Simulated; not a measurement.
Equation of state of GdAl

```yaml
crystal:
  lattice:
    - [3.62796, 0.00000, 0.00000]
    - [0.00000, 3.62796, 0.00000]
    - [0.00000, 0.00000, 3.62796]
  atoms:
    - { symbol: Gd, position: [0.00000, 0.00000, 0.00000] }
    - { symbol: Al, position: [0.50000, 0.50000, 0.50000] }
```

The cell is the one relaxed in the Materials Project (mp-12753), not relaxed further here; entries there can be hypothetical.

Where the f shell is localised, expect the real compound to differ from this run without U.

Other magnetic orders may lie lower; this is the state that the run reached.

Spin–orbit coupling is left out, though it moves levels of the heavy atoms by tenths of an eV or more.

Levels of theory: DFT, r2SCAN, all-electron LAPW, scalar-relativistic; DFT, r2SCAN, PAW with the program's default frozen-core files, scalar-relativistic.

For LAPW: a Γ-centred 10×10×10 k mesh, Fermi–Dirac smearing of 0.08 eV, basis error target 0.25 meV/atom, spin-polarised from start moments Gd1 7 μB. PAW takes a cutoff of 500 eV at this cell (files made with PBE, cores remade for this functional). The runs share mesh, smearing and spin set-up. Plane-wave (PAW) pressures include the program's estimate of the Pulay term.

The cell above is scaled evenly, with fractional coordinates and shape held.

```csv
V/V(cell),V (Å³/atom),"P, LAPW (GPa)","P, PAW (GPa)","moment, LAPW (μB)"
0.9405,22.455,?,?,?
0.9700,23.160,2.19,2.17,7.19
1.0000,23.876,0.21,0.19,7.21
1.0300,24.592,-1.50,-1.52,7.24
1.0600,25.308,-2.97,-2.99,7.27
```

Fill in the row V/V(cell) = 0.9405.

P, LAPW (GPa) = 4.43, P, PAW (GPa) = 4.41, moment, LAPW (μB) = 7.17.

What do Birch–Murnaghan fits to the pressures give?

LAPW: V0 = 23.96 Å³/atom, B0 = 60 GPa, B0′ = 3.9; PAW: V0 = 23.95 Å³/atom, B0 = 60 GPa, B0′ = 3.9.

PAW's V0 lies -0.03 % from the all-electron value and its B0 0.1 %. Symmetry fixes shape and coordinates here, so this is the relaxed modulus.

Timing: 10 timed runs behind this (inputs of 2 atoms) needed 23 to 79 s of wall time each (median 48 s), on one thread (processor not recorded). The program was a development build.
